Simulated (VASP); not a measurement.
# TlCl (Fm-3m) in VASP: equation of state, part 2 of 2

VASP 6.6.1. Earlier steps stand in the parts before.

### 5 Equation of state, PBE, 34.04 Å³/atom (volume scaled by 1.02)

Contents of INCAR:

```
SYSTEM = TlCl
  PREC = Accurate
  ENCUT = 520
  EDIFF = 1E-7
  ISMEAR = -1
  SIGMA = 0.05
  LREAL = .FALSE.
  LASPH = .TRUE.
  NELM = 60
  ALGO = Normal
  ISIF = 2
  LWAVE = .FALSE.
  LCHARG = .FALSE.
  GGA = PE
  NBANDS = 17
```

Contents of KPOINTS:

```
regular mesh
0
G
  7 7 7
  0 0 0
```

Contents of POSCAR:

```
TlCl
1.0
    0.0000000000      3.2408729140      3.2408729140
    3.2408729140      0.0000000000      3.2408729140
    3.2408729140      3.2408729140      0.0000000000
Tl Cl
1 1
Direct
    0.0000000000      0.0000000000      0.0000000000
    0.5000000000      0.5000000000      0.5000000000
```

Potentials or basis: VASP PAW PBE potentials, release 64 (Tl_d, Cl).

Launch:

```sh
> cat potpaw_PBE.64/Tl_d/POTCAR potpaw_PBE.64/Cl/POTCAR > POTCAR
> mpirun -np 1 vasp_std > vasp.out
```

OUTCAR:

```text
SYSTEM = TlCl
   PREC = Accurate
   ENCUT = 520
   EDIFF = 1E-7
   ISMEAR = -1
   LREAL = .FALSE.
   LASPH = .TRUE.
   NELM = 60
   ISIF = 2
   GGA = PE

 ion  position               nearest neighbor table
   1  0.000  0.000  0.000-   2 3.24   2 3.24   2 3.24   2 3.24   2 3.24   2 3.24
   2  0.500  0.500  0.500-   1 3.24   1 3.24   1 3.24   1 3.24   1 3.24   1 3.24

  LATTYP: Found a face centered cubic cell.
 ALAT       =     6.4817458280

  Lattice vectors:

[... 579 lines left out ...]
     17      14.4937      0.00000

------------------------ aborting loop because EDIFF is reached ----------------------------------------

  FORCE on cell =-STRESS in cart. coord.  units (eV):
  Direction    XX          YY          ZZ          XY          YZ          ZX
  --------------------------------------------------------------------------------------
  -------------------------------------------------------------------------------------
  Total        0.1623108      0.1623108      0.1623108     -0.0000000     -0.0000000     -0.0000000
  in kB        3.8198110      3.8198110      3.8198110     -0.0000000     -0.0000000     -0.0000000
  external PRESSURE =       3.8198110 kB  Pullay stress =       0.0000000 kB

 VOLUME and BASIS-vectors are now :
 -----------------------------------------------------------------------------
  energy-cutoff  :      520.00
  volume of cell :       68.08
      direct lattice vectors                 reciprocal lattice vectors
     0.000000000  3.240872914  3.240872914    -0.154279422  0.154279422  0.154279422
     3.240872914  0.000000000  3.240872914     0.154279422 -0.154279422  0.154279422
     3.240872914  3.240872914  0.000000000     0.154279422  0.154279422 -0.154279422

 POSITION                                       TOTAL-FORCE (eV/Angst)
 -----------------------------------------------------------------------------------
      0.00000      0.00000      0.00000         0.000000     -0.000000      0.000000
      3.24087      3.24087      3.24087         0.000000      0.000000     -0.000000
 -----------------------------------------------------------------------------------
    total drift:                                0.000000      0.000000      0.000000

  FREE ENERGIE OF THE ION-ELECTRON SYSTEM (eV)
  ---------------------------------------------------
  free  energy   TOTEN  =        -6.1081070304 eV

  energy  without entropy=       -6.1081070304  energy(sigma->0) =       -6.10810703
```

OSZICAR:

```text
N       E                     dE             d eps       ncg     rms          rms(c)
DAV:   1     0.101110681289E+03    0.10111E+03   -0.96603E+03   688   0.101E+03
DAV:   2    -0.202766203242E+01   -0.10314E+03   -0.10027E+03   853   0.224E+02
DAV:   3    -0.646755966564E+01   -0.44399E+01   -0.44285E+01   786   0.411E+01
DAV:   4    -0.650511069011E+01   -0.37551E-01   -0.37546E-01   903   0.439E+00
DAV:   5    -0.650564434664E+01   -0.53366E-03   -0.53364E-03   894   0.496E-01    0.326E+00
DAV:   6    -0.611653725601E+01    0.38911E+00   -0.80457E-01   779   0.417E+00    0.203E+00
DAV:   7    -0.610209108288E+01    0.14446E-01   -0.18346E-01   806   0.172E+00    0.126E+00
DAV:   8    -0.610897495325E+01   -0.68839E-02   -0.30458E-02   762   0.111E+00    0.368E-01
DAV:   9    -0.610754013134E+01    0.14348E-02   -0.77162E-03   806   0.413E-01    0.100E-01
DAV:  10    -0.610805995743E+01   -0.51983E-03   -0.85949E-04   736   0.148E-01    0.268E-02
DAV:  11    -0.610810920483E+01   -0.49247E-04   -0.92125E-05   895   0.503E-02    0.214E-02
DAV:  12    -0.610810695888E+01    0.22460E-05   -0.21168E-05   796   0.290E-02    0.113E-02
DAV:  13    -0.610810676838E+01    0.19050E-06   -0.50479E-06   954   0.109E-02    0.376E-03
DAV:  14    -0.610810702284E+01   -0.25445E-06   -0.75646E-07   736   0.445E-03    0.856E-04
DAV:  15    -0.610810703041E+01   -0.75775E-08   -0.15992E-08   769   0.707E-04
   1 F= -.61081070E+01 E0= -.61081070E+01  d E =-.172657E-10
```

stdout:

```text
POSCAR found type information on POSCAR TlCl
 POSCAR found :  2 types and       2 ions
 scaLAPACK will be used
 LDA part: xc-table for (Slater+PW92), standard interpolation
 POSCAR, INCAR and KPOINTS ok, starting setup
 FFT: planning ... GRIDC
 FFT: planning ... GRID_SOFT
 FFT: planning ... GRID
 WAVECAR not read
 entering main loop
```

Run time: 12 s. Hardware: 1 thread of Intel Xeon 6975P-C (Granite Rapids), shared host; peak memory 0.2 GiB.

Results:

| Property | Result |
| --- | --- |
| Free energy | -6.1081 eV |
| Pressure | 0.4 GPa |
| Band gap on the k mesh | 2.78 eV, direct |

Caveat: spin-orbit coupling is left out, which as a rule narrows the gap of such compounds by several tenths of an eV; an odd mesh through Γ misses points on the zone boundary, where band edges often lie.

### 6 Equation of state, PBE, 34.71 Å³/atom (volume scaled by 1.04)

Contents of INCAR:

```
  ALGO = Normal
  EDIFF = 1E-7
  ENCUT = 520
  GGA = PE
  ISIF = 2
  ISMEAR = -1
  LASPH = T
  LCHARG = F
  LREAL = F
  LWAVE = F
  NBANDS = 17
  NELM = 100
  PREC = Accurate
  SIGMA = 0.05
```

Contents of KPOINTS:

```
k-points
0
Gamma
  7 7 7
```

Contents of POSCAR:

```
TlCl
1.0
    0.0000000000      3.2619181330      3.2619181330
    3.2619181330      0.0000000000      3.2619181330
    3.2619181330      3.2619181330      0.0000000000
Tl Cl
1 1
Direct
    0.0000000000      0.0000000000      0.0000000000
    0.5000000000      0.5000000000      0.5000000000
```

Potentials or basis: VASP PAW PBE potentials, release 64 (Tl_d, Cl).

Launch:

```sh
> cat potpaw_PBE.64/Tl_d/POTCAR potpaw_PBE.64/Cl/POTCAR > POTCAR
> mpirun -np 1 vasp_std > vasp.out
```

Wall time 11 s (1 thread of Intel Xeon 6975P-C (Granite Rapids), shared host); peak memory 0.2 GiB.

Results (log left out):

```yaml
Free_energy: -6.1102 eV
Pressure: 0.0 GPa
Band_gap_on_the_k_mesh: 2.82 eV, direct
```

Caveat: spin-orbit coupling is left out, which as a rule narrows the gap of such compounds by several tenths of an eV; an odd mesh through Γ misses points on the zone boundary, where band edges often lie.

### 7 Equation of state, PBE, 35.37 Å³/atom (volume scaled by 1.06)

Contents of INCAR:

```
  ALGO = Normal
  EDIFF = 1E-7
  ENCUT = 520
  GGA = PE
  ISIF = 2
  ISMEAR = -1
  LASPH = True
  LCHARG = False
  LREAL = False
  LWAVE = False
  NBANDS = 17
  NELM = 60
  PREC = Accurate
  SIGMA = 0.05
```

KPOINTS is that of step 6.

Contents of POSCAR:

```
TlCl
1.0
    0.0000000000      3.2826952418      3.2826952418
    3.2826952418      0.0000000000      3.2826952418
    3.2826952418      3.2826952418      0.0000000000
Tl Cl
1 1
Direct
    0.0000000000      0.0000000000      0.0000000000
    0.5000000000      0.5000000000      0.5000000000
```

Launch:

```sh
> cat potpaw_PBE.64/Tl_d/POTCAR potpaw_PBE.64/Cl/POTCAR > POTCAR
> mpirun -np 1 vasp_std > vasp.out
```

Run time: 10 s. Hardware: 1 thread of Intel Xeon 6975P-C (Granite Rapids), shared host; peak memory 0.2 GiB.

Results (log left out):

```yaml
Free_energy: -6.1093 eV
Pressure: -0.3 GPa
Band_gap_on_the_k_mesh: 2.87 eV, direct
```

Caveat: spin-orbit coupling is left out, which as a rule narrows the gap of such compounds by several tenths of an eV; an odd mesh through Γ misses points on the zone boundary, where band edges often lie.

### 8 Equation of state, PBE

Potentials or basis: VASP PAW PBE potentials, release 64 (Tl_d, Cl).

This step only gathers the single runs of the series.

What came out:

```yaml
Equilibrium_volume: 34.83 Å³/atom
Bulk_modulus: 18.1 GPa
Pressure_derivative_of_the_bulk_modulus: 5.0
```

Energy against volume, from the lowest point:
```tsv
volume (Å³/atom)	energy (meV/atom)
31.370	23.93
32.037	14.94
32.705	8.30
33.372	3.72
34.040	1.03
34.707	0.00
35.375	0.42
```

The run has no spin-orbit coupling, so splittings on Tl are missing.
